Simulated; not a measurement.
MgO: energy against stacking

All numbers below come from DFT PBE, scalar-relativistic, plane waves, PAW. All cells share a 420 eV cutoff and Γ-centred k meshes spaced at most about 0.3 Å⁻¹ (2π included). No spin polarisation.

These are static total energies at zero pressure. The forms differ only in how their double layers are stacked. A layer counts as hexagonal where its two neighbours sit on the same positions.

```
polytype       space group             source  atoms  hexagonal layers (%)  V (Å³/atom)  gap on mesh (eV)  E − E(3C) (meV/atom)
      3C   F-43m (No. 216)           invented      2                     0        12.27              3.48                   0.0
      4H  P6_3mc (No. 186)  Materials Project      8                    50        12.24              3.46                     ?
      2H  P6_3mc (No. 186)  Materials Project      4                   100        12.18              3.41                 -33.2
```

Question: Estimate the missing energy, supposing that each hexagonal layer changes the energy by the same amount.

Answer: The 2H form is all hexagonal, so the change at 100 % is -33.2 meV/atom. At a share of 1/2 that gives 1/2 × (-33.2) = -16.6 meV/atom. The computed value is -14.5 meV/atom, 2.1 higher. The miss is 6 % of the 2H value; coupling to layers beyond the nearest can account for it. Its cell:

Space group P6_3mc (No. 186). a = 3.280 Å, b = 3.280 Å, c = 10.513 Å, α = 90.00°, β = 90.00°, γ = 120.00°
```csv
atom,site,symmetry,x,y,z
Mg,2b,3m.,0.3333,0.6667,0.9695
Mg,2a,3m.,0.0000,0.0000,0.2208
O,2b,3m.,0.3333,0.6667,0.7801
O,2a,3m.,0.0000,0.0000,0.5297
```

Kohn–Sham gaps at this level usually fall short of measured ones. A form outside this family lies lower: rock salt type, Fm-3m, 68 meV/atom below the best row.
